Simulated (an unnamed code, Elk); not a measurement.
Files that Elk wrote for ZrB₂, in atomic units. All numbers below come from Elk 11.2.3 with local patches, DFT, PBE, all-electron APW+lo, Dirac cores, scalar-relativistic bands.

```
CELL_PARAMETERS angstrom
3.16500 0.00000 0.00000
-1.58250 2.74097 0.00000
0.00000 0.00000 3.52000
ATOMIC_POSITIONS crystal
Zr 0.00000 0.00000 0.00000
B 0.33333 0.66667 0.50000
B 0.66667 0.33333 0.50000
```

The cell is COD entry 1510856, as deposited and not checked against the literature; nothing was relaxed.

The runs use a Γ-centred 10×10×8 k mesh, Fermi–Dirac smearing of 0.0272 eV, R·Kmax = 8 on the mean sphere radius, lmax = 10, no spin polarisation; the unnamed code's LAPW agrees with Elk's plain run of this crystal in finding no gap (where the two part, Elk's levels and gaps are left out).

EFG.OUT

```
(electric field gradient tensor is in Cartesian coordinates)
Species :    1 (Zr), atom :    1
 EFG tensor :
  0.1973931132      0.1996658294E-10  0.4477062747E-16
  0.1996658294E-10  0.1973931132     -0.9658938274E-17
  0.4477062747E-16 -0.9658938274E-17 -0.3947862264    
 trace :   0.4996003611E-15
 eigenvalues :
 -0.3947862264      0.1973931132      0.1973931132    
Species :    2 (B), atom :    1
 EFG tensor :
  0.4200244878E-02 -0.8875670719E-10 -0.1557184274E-15
 -0.8875670719E-10  0.4200244790E-02  0.2911744942E-16
 -0.1557184274E-15  0.2911744942E-16 -0.8400489668E-02
 trace :  -0.6591949209E-16
 eigenvalues :
 -0.8400489668E-02  0.4200244735E-02  0.4200244933E-02
Species :    2 (B), atom :    2
 EFG tensor :
  0.4200244878E-02 -0.8875664220E-10  0.5747320497E-16
 -0.8875664220E-10  0.4200244790E-02 -0.2145106481E-15
  0.5747320497E-16 -0.2145106481E-15 -0.8400489668E-02
 trace :   0.8673617380E-16
 eigenvalues :
 -0.8400489668E-02  0.4200244735E-02  0.4200244933E-02
```

EVALCORE.OUT

```
Species :    1 (Zr), atom :    1
 n =  1, l =  0, k =  1 :   -654.0603098    
 n =  2, l =  0, k =  1 :   -89.99458496    
 n =  2, l =  1, k =  1 :   -82.31831288    
 n =  2, l =  1, k =  2 :   -79.16305892    
 n =  3, l =  0, k =  1 :   -14.15160899    
 n =  3, l =  1, k =  1 :   -11.29430604    
 n =  3, l =  1, k =  2 :   -10.79200938    
 n =  3, l =  2, k =  2 :   -5.756170673    
 n =  3, l =  2, k =  3 :   -5.664416379    
Species :    2 (B), atom :    1
 n =  1, l =  0, k =  1 :   -5.882159730    
Species :    2 (B), atom :    2
 n =  1, l =  0, k =  1 :   -5.882159730
```

LINENGY.OUT

```
Species : 1 (Zr), atom : 1
 APW functions :
  l = 0, energy derivative = 0 :   0.1500000000    
  l = 1, energy derivative = 0 :   0.1500000000    
  l = 2, energy derivative = 0 :   0.1500000000    
  l = 3, energy derivative = 0 :   0.1500000000    
  l = 4, energy derivative = 0 :   0.1500000000    
  l = 5, energy derivative = 0 :   0.1500000000    
  l = 6, energy derivative = 0 :   0.1500000000    
  l = 7, energy derivative = 0 :   0.1500000000    
  l = 8, energy derivative = 0 :   0.1500000000    
  l = 9, energy derivative = 0 :   0.1500000000    
  l = 10, energy derivative = 0 :   0.1500000000    
 local-orbital functions :
  l.o. = 1, l = 0, energy derivative = 0 :   0.1500000000    
  l.o. = 1, l = 0, energy derivative = 1 :   0.1500000000    
  l.o. = 2, l = 1, energy derivative = 0 :   0.1500000000    
  l.o. = 2, l = 1, energy derivative = 1 :   0.1500000000    
  l.o. = 3, l = 2, energy derivative = 0 :   0.1500000000    
  l.o. = 3, l = 2, energy derivative = 1 :   0.1500000000    
  l.o. = 4, l = 0, energy derivative = 0 :   0.1500000000    
  l.o. = 4, l = 0, energy derivative = 0 :   -1.286204601    
  l.o. = 5, l = 1, energy derivative = 0 :   0.1500000000    
  l.o. = 5, l = 1, energy derivative = 0 :  -0.4515505704    
Species : 2 (B), atom : 1
 APW functions :
  l = 0, energy derivative = 0 :   0.1500000000    
  l = 1, energy derivative = 0 :   0.1500000000    
  l = 2, energy derivative = 0 :   0.1500000000    
  l = 3, energy derivative = 0 :   0.1500000000    
  l = 4, energy derivative = 0 :   0.1500000000    
  l = 5, energy derivative = 0 :   0.1500000000    
  l = 6, energy derivative = 0 :   0.1500000000    
  l = 7, energy derivative = 0 :   0.1500000000    
  l = 8, energy derivative = 0 :   0.1500000000    
  l = 9, energy derivative = 0 :   0.1500000000    
  l = 10, energy derivative = 0 :   0.1500000000    
 local-orbital functions :
  l.o. = 1, l = 0, energy derivative = 0 :   0.1500000000    
  l.o. = 1, l = 0, energy derivative = 1 :   0.1500000000    
  l.o. = 2, l = 1, energy derivative = 0 :   0.1500000000    
  l.o. = 2, l = 1, energy derivative = 1 :   0.1500000000    
  l.o. = 3, l = 1, energy derivative = 0 :   0.1500000000    
  l.o. = 3, l = 1, energy derivative = 1 :   0.1500000000    
  l.o. = 3, l = 1, energy derivative = 2 :   0.1500000000    
Species : 2 (B), atom : 2
 APW functions :
  l = 0, energy derivative = 0 :   0.1500000000    
  l = 1, energy derivative = 0 :   0.1500000000    
  l = 2, energy derivative = 0 :   0.1500000000    
  l = 3, energy derivative = 0 :   0.1500000000    
  l = 4, energy derivative = 0 :   0.1500000000    
  l = 5, energy derivative = 0 :   0.1500000000    
  l = 6, energy derivative = 0 :   0.1500000000    
  l = 7, energy derivative = 0 :   0.1500000000    
  l = 8, energy derivative = 0 :   0.1500000000    
  l = 9, energy derivative = 0 :   0.1500000000    
  l = 10, energy derivative = 0 :   0.1500000000    
 local-orbital functions :
  l.o. = 1, l = 0, energy derivative = 0 :   0.1500000000    
  l.o. = 1, l = 0, energy derivative = 1 :   0.1500000000    
  l.o. = 2, l = 1, energy derivative = 0 :   0.1500000000    
  l.o. = 2, l = 1, energy derivative = 1 :   0.1500000000    
  l.o. = 3, l = 1, energy derivative = 0 :   0.1500000000    
  l.o. = 3, l = 1, energy derivative = 1 :   0.1500000000    
  l.o. = 3, l = 1, energy derivative = 2 :   0.1500000000
```

Convert the first atom's largest eigenvalue in EFG.OUT to Vzz in SI units.

Elk prints second derivatives of an electron's potential energy, so Vzz = −(-0.3948) × 9.7174×10²¹ V/m² = 3.84×10²¹ V/m².

The reference level, the Fermi level, lies at 0.48451 Ha. How far below it, in eV, is the 1s level of the first atom?

17811.1 eV.

Wall-clock times with 3 atoms in the input: unnamed code, 22 s on one thread (processor not recorded). The times give a sense of scale. Some hosts were shared, so the times are rough. The unnamed code was a development build.
